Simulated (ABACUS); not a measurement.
## NiO2: equation of state with PBE

Crystal: NiO2.

```
Ni O
1.0
     2.79878    0.00000    0.00000
    -1.39939    2.42382    0.00000
     0.00000    0.00000    4.61827
Ni O
1 2
Direct
  0.00000 0.00000 0.50000
  0.33333 0.66667 0.29396
  0.66667 0.33333 0.70604
```

The cell comes from a database or a generator and needn't be the stable form of this composition.

```json
{"Program": "ABACUS 3.10.1", "Task": "equation of state", "Functional": "PBE", "Potentials or basis": "PseudoDojo NC SR 0.4.1 PBE standard", "Cutoff": "1361 eV", "Density cutoff": "5442 eV", "Basis": "TZDP LCAO (the cutoffs set its grid)", "k mesh": "11 × 11 × 6", "Occupations": "fermi-dirac, width 0.05 eV", "Spin": "collinear spin, ferromagnetic start", "Starting moments": "[1.0, 0.0, 0.0] μB", "Orbital files": "Ni Ni_confined-atom_7au_4s3p3d1f.orb, O O_confined-atom_6au_3s3p2d1f.orb", "Radial cutoff of the potentials (pseudo_rcut)": "10 bohr", "SCF threshold on the density": "1e-07", "Max SCF steps": "100", "Eigensolver": "genelpa", "Mixing": "broyden", "Mixing share": "0.4", "Symmetry key": "1"}
```

| Property | Result |
| --- | --- |
| Equilibrium volume | 10.64 Å³/atom |
| Bulk modulus at fixed shape and positions | 181 GPa |
| Pressure derivative of the bulk modulus | 4.5 |

Energy against volume, from the lowest point:
```csv
volume (Å³/atom),energy (meV/atom)
9.816,42.12
10.025,22.64
10.234,9.54
10.443,2.21
10.652,0.00
10.861,2.36
11.070,8.96
```

All runs of the series together: 5.6 min on 4 threads of Intel(R) Xeon(R) CPU @ 2.60GHz (Ice Lake) (shared host).

Caveat: the atomic orbitals were generated for these runs and aren't a published set; the cell was scaled at fixed shape and fractional positions, which overstates the stiffness of a crystal with free parameters, most of all of layers and chains; the basis of atomic orbitals isn't converged, which shifts pressures, moduli and gaps.
